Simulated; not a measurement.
# GaPO4: a single-point run

Wanted: field gradients for GaPO4.

Method: DFT, PBE, plane-wave PAW, default files, scalar-relativistic.

### 1 The structure to begin with

It takes space group P3_121 (No. 152, trigonal). The conventional cell has a = 4.896 Å, b = 4.896 Å, c = 11.090 Å, α = 90.00°, β = 90.00°, γ = 120.00°. Ga (site symmetry 2) has 4 O at 1.82 to 1.83 Å as nearest neighbours. P (site symmetry 2) is surrounded by 4 O at 1.53 Å. Around O (site symmetry 1) lie 1 P at 1.53 Å and 1 Ga at 1.83 Å. Around O (site symmetry 1) lie 1 P at 1.53 Å and 1 Ga at 1.82 Å.

Coordinates:

```cif
data_structure
_symmetry_space_group_name_H-M 'P3_121'
_symmetry_Int_Tables_number 152
_cell_length_a 4.8963
_cell_length_b 4.8963
_cell_length_c 11.0897
_cell_angle_alpha 90.000
_cell_angle_beta 90.000
_cell_angle_gamma 120.000
_cell_volume 230.24
loop_
_atom_site_label
_atom_site_type_symbol
_atom_site_symmetry_multiplicity
_atom_site_Wyckoff_symbol
_atom_site_fract_x
_atom_site_fract_y
_atom_site_fract_z
_atom_site_occupancy
Ga1 Ga 3 b 0.54467 0.54467 0.50000 1
P1 P 3 a 0.54516 0.54516 0.00000 1
O1 O 6 c 0.27423 0.40763 0.62890 1
O2 O 6 c 0.40834 0.32111 0.89226 1
```

### 2 Running it

The input, input.yaml:

```yaml
crystal:
  lattice:
    - [4.8963178993, 0.0, 0.0]
    - [-2.4481589497, 4.2403356858, 0.0]
    - [0.0, 0.0, 11.0896951]
  atoms:
    - { symbol: Ga, position: [0.54467265, 0.54467265, 0.5] }
    - { symbol: Ga, position: [0.0, 0.45532735, 0.1666666667] }
    - { symbol: Ga, position: [0.45532735, 0.0, 0.8333333333] }
    - { symbol: P, position: [0.54515895, 0.54515895, 0.0] }
    - { symbol: P, position: [0.0, 0.45484105, 0.6666666667] }
    - { symbol: P, position: [0.45484105, 0.0, 0.3333333333] }
    - { symbol: O, position: [0.27423131, 0.4076347, 0.6289035] }
    - { symbol: O, position: [0.5923653, 0.86659661, 0.9622368333] }
    - { symbol: O, position: [0.13340339, 0.72576869, 0.2955701667] }
    - { symbol: O, position: [0.86659661, 0.5923653, 0.0377631667] }
    - { symbol: O, position: [0.72576869, 0.13340339, 0.7044298333] }
    - { symbol: O, position: [0.4076347, 0.27423131, 0.3710965] }
    - { symbol: O, position: [0.40833729, 0.32110522, 0.8922647] }
    - { symbol: O, position: [0.67889478, 0.08723207, 0.2255980333] }
    - { symbol: O, position: [0.91276793, 0.59166271, 0.5589313667] }
    - { symbol: O, position: [0.08723207, 0.67889478, 0.7744019667] }
    - { symbol: O, position: [0.59166271, 0.91276793, 0.4410686333] }
    - { symbol: O, position: [0.32110522, 0.40833729, 0.1077353] }
kpoints:
  mp_grid: { grid: [5, 5, 2] }
scf:
  occupations: { method: fermi_dirac, width: 0.02 }
  max_iter: 50
hamiltonian:
  xc: pbe
  pseudopotentials: { kind: paw }
output:
  forces: true
  stress: true
  populations: true
  efg:
    quadrupole_moments_barn: { Ga: 0.107, O: -0.02558 }
    contact_densities: true
magnetization:
  spin_polarized: true
  initial_magnetization: 15
```

The run is started by

```
$ dft run input.yaml --threads 1 --pin off --max-ram 2560MiB --backend cpu --events-out ev --progress --plain --runs-dir out
```

Output (excerpt; [...] marks lines left out):

```text
Warning: RAYON_NUM_THREADS=1 ignored (pool sized by the plan → 1); use --threads N
[...]
Pseudopotentials: kind: paw
Pseudopotential: Ga, paw, valence charge 13, recommended cutoff 420 eV (normal), Ga.paw
Pseudopotential: P, paw, valence charge 5, recommended cutoff 420 eV (normal), P.paw
Pseudopotential: O, paw, valence charge 6, recommended cutoff 420 eV (normal), O.paw
Functional definition: PBE
[...]
Crystal: 18 atoms, lattice volume = 230.245 Å³
Basis set: ecut = 420 eV, 4495 PW (Γ), exchange–correlation on 72×72×150 points (8 copies of the dense FFT grid, shifted against one another)
Bands: 89, of which v1, the nominal top of the filled ones, is band 63 counted from 1 (62 counted from 0)
Symmetry: 6 space group operations
Space group: P3121 (ITA 152), of the structure as read, at distance tolerance 6.1e-5 Å
Magnetic group: BNS 152.33 (UNI 1263), of the structure as read, at distance tolerance 6.1e-5 Å
k-points: 10 of 50 (time reversal used)
[...]
Starting moments: Σ|m| = 15 μB on 18 of 18 sites
[...]
SCF iter   1: F=—  HF=-20377.684554 eV  |F-HF|=—  |Δ(HF+E_count)|=         —  Δρ=8.91e-2 (↑3.98e-2 ↓8.91e-2)  dr2=1.73e1  dr2_m=6.18e0  M=15.000 μB ∫|m|=15.093 μB  β_m=1.00  ethr=3.10e-3  ⟨swp⟩=8.0  Hψ=8847  notcnv=0  defer=6
[...]
spin=Collinear: Kerker preconditioning applied to the charge; magnetization (m = ρ↑ − ρ↓) channel mixes plain (no charge-response kernel on spin).
[...]
spin=Collinear: Resta preconditioning applied to the charge; magnetization (m = ρ↑ − ρ↓) channel mixes plain (no charge-response kernel on spin).
[...]
WARN: the starting moments were not kept: the SCF closed with an absolute magnetisation of 1.0e-5 μB, where they sum to 15 μB in size (18 sites). That is at most 0.1 of that sum. Measured as dr2_m measures the in/out step, that magnetisation stands 4.7e-12 eV from none, at or under the [...]
            electrostatic potential = -620.018875 V   contact ρ = 2155.332623 e/Å³   contact ρ_s (e/Å³): all electrons -0.000005, valence -0.000005
[...]
            electrostatic potential = -620.047447 V   contact ρ = 2155.176240 e/Å³   contact ρ_s (e/Å³): all electrons -0.000006, valence -0.000006
[...]
            electrostatic potential = -620.047447 V   contact ρ = 2155.176240 e/Å³   contact ρ_s (e/Å³): all electrons -0.000006, valence -0.000006
[...]
            electrostatic potential = -620.047447 V   contact ρ = 2155.176240 e/Å³   contact ρ_s (e/Å³): all electrons -0.000006, valence -0.000006
[...]
            electrostatic potential = -620.047447 V   contact ρ = 2155.176240 e/Å³   contact ρ_s (e/Å³): all electrons -0.000006, valence -0.000006
[...]
            electrostatic potential = -620.047447 V   contact ρ = 2155.176240 e/Å³   contact ρ_s (e/Å³): all electrons -0.000006, valence -0.000006
[...]
            electrostatic potential = -620.047447 V   contact ρ = 2155.176240 e/Å³   contact ρ_s (e/Å³): all electrons -0.000006, valence -0.000006
--- Band table (eV; the first three rows and the last of 20) ---
[...]
--- Löwdin populations: 18 sites ---
  site symbol       q [e]    m [muB]
     0     Ga     11.8451    -0.0000
     1     Ga     11.8451    -0.0000
     2     Ga     11.8451    -0.0000
     3      P      2.7670    -0.0000
     4      P      2.7670    -0.0000
     5      P      2.7670    -0.0000
     6      O      6.7309     0.0000
     7      O      6.7309     0.0000
     8      O      6.7309     0.0000
     9      O      6.7309     0.0000
    10      O      6.7309     0.0000
    11      O      6.7309     0.0000
    12      O      6.7326     0.0000
    13      O      6.7326     0.0000
    14      O      6.7326     0.0000
    15      O      6.7326     0.0000
    16      O      6.7326     0.0000
    17      O      6.7326     0.0000
  spilling = 0.010975 (of n_electrons = 126.000000)
```

Wall time 78 s (1 thread of Arm Neoverse V2, shared host); peak memory 0.69 GiB.

### 3 Can this be trusted?

The program finished normally, with warnings (seeded moment not kept). Its log warns: «the starting moments were not kept: the SCF closed with an absolute magnetisation of 1.0e-5 μB, where they sum to 15 μB in size (18 sites) ...»

In the input, magnetization.spin_polarized is true; magnetization.initial_magnetization is 15. What could go wrong: unrealistic starting moment. The run ends with a total moment of 0.00 μB. The run converged, but that does not make its result sound.

The test: delete magnetization.spin_polarized and magnetization.initial_magnetization (the default then holds).

### 4 A check with that setting changed

Besides the cure, the input differs in scf.max_iter.

Changes to input.yaml since step 2:

```diff
@@ -28,3 +28,2 @@
   occupations: { method: fermi_dirac, width: 0.02 }
-  max_iter: 50
 hamiltonian:
@@ -39,4 +38 @@
     contact_densities: true
-magnetization:
-  spin_polarized: true
-  initial_magnetization: 15
```

The run is started by

```
$ dft run input.yaml --threads 1 --pin off --max-ram 2560MiB --backend cpu --events-out ev --progress --plain --runs-dir out
```

From the output:

```text
[...]
Basis set: ecut = 420 eV, 4495 PW (Γ), exchange–correlation on 72×72×150 points (8 copies of the dense FFT grid, shifted against one another)
[...]
k-points: 10 of 50 (time reversal used)
[...]
SCF iter   1: F=—  HF=-20433.201258 eV  |F-HF|=—  |Δ(HF+E_count)|=         —  Δρ=1.47e-3  dr2=2.57e-3  ethr=1.77e-3  ⟨swp⟩=7.1  Hψ=3965  notcnv=0  defer=27
preconditioner: auto → Resta (q_TF=auto, 2.467 Å⁻¹)  ε∞=3.4  [insulator: Δε(μ)=4.740 eV  Ē_g=17.725 eV  σ=0.020 eV  W_gap=1.00  n_scr=50 (ndim 8)  ℏωp=27.5 eV  f_vac=0.149  D(μ)=0.00/eV (n_scr^D=0)  ε∞_Penn≈3.4]
SCF iter   2: F=—  HF=-20433.205200 eV  |F-HF|=—  |Δ(HF+E_count)|=   3.94e-3  Δρ=7.13e-4  dr2=3.75e-4  ethr=2.04e-6  ⟨swp⟩=3.0  Hψ=1829  notcnv=0  defer=117
[...]
SCF iter   6: F=—  HF=-20433.206200 eV  |F-HF|=—  |Δ(HF+E_count)|=   1.64e-6  Δρ=1.30e-5  dr2=2.81e-7  ethr=1.07e-9  ⟨swp⟩=2.4  Hψ=1205  notcnv=0  defer=117
SCF iter   7: F=-20433.206200 eV  HF=-20433.206200 eV  |F-HF|=9.43e-9  |Δ(HF+E_count)|=   2.68e-8  Δρ=2.87e-6  dr2=1.82e-8  ethr=7.94e-11  ⟨swp⟩=13.9  Hψ=4180  notcnv=0
[...]
SCF converged after 7 iterations
Free energy (F): -20433.206200 eV
[...]
E sigma→0 (E₀):  -20433.206200 eV
Fermi energy:    5.731913 eV
[...]
  P = ⅓ Tr σ = 6.5956 GPa (65.956 kbar)
[...]
```

Wall time 27 s (1 thread of Arm Neoverse V2, shared host); peak memory 0.51 GiB.

The printed gradients, by site:

| site | atoms | first shell | V_zz (10²¹ V/m²) | η | C_Q (MHz) |
| --- | --- | --- | --- | --- | --- |
| Ga | 1, 2, 3 | 4 O at 1.82–1.83 Å; also 2 O at 3.28 Å | 3.05 | 0.49 | 7.89 (⁷¹Ga) |
| P | 4, 5, 6 | 4 O at 1.53 Å | 0.39 | 0.82 | – |
| O7 | 7, 8, 9, 10, … | 1 P at 1.53 Å, 1 Ga at 1.83 Å, angle 133° | 11.22 | 0.34 | -6.94 (¹⁷O) |
| O13 | 13, 14, 15, 16, … | 1 P at 1.53 Å, 1 Ga at 1.82 Å, angle 134°; also 1 Ga at 3.28 Å | 11.46 | 0.40 | -7.09 (¹⁷O) |

V_zz is the principal component of the electric field gradient with the largest magnitude, η = (V_xx − V_yy)/V_zz and C_Q = eQV_zz/h. Q values from Pyykkö, Mol. Phys. 116, 1328 (2018). A dash under C_Q marks elements without a common quadrupolar isotope.

```tsv
run	ending	energy change	pressure (GPa)	gap (eV)	force (eV/Å)	cycles	time
first try	converged	0.0 meV/atom	6.6	4.74	0.65	14	78 s
second try	converged	0	6.6	4.74	0.65	7	27 s
```

### 5 Outcome

| quantity | value |
| --- | --- |
| first try | converged, 14 SCF cycles |
| setting under test | spin_polarized true, initial_magnetization 15 |
| second try | converged, 7 SCF cycles |
| energy (zero set by the potentials) | -20433.2062 eV |
| pressure | 6.60 GPa |
| gap on the mesh | 4.74 eV |
| largest force | 0.652 eV/Å |
| largest V_zz in size | 11.46 × 10²¹ V/m² at O13 |

Both runs end at the same energy: the doubtful setting did not spoil the result here, but it cost 14 cycles against 7. The largest force in the second run is 0.652 eV/Å, so the atoms are not at their relaxed places.

These are semilocal Kohn-Sham gaps, which aren't the measured quantity. Such gaps usually fall short of the measured ones.
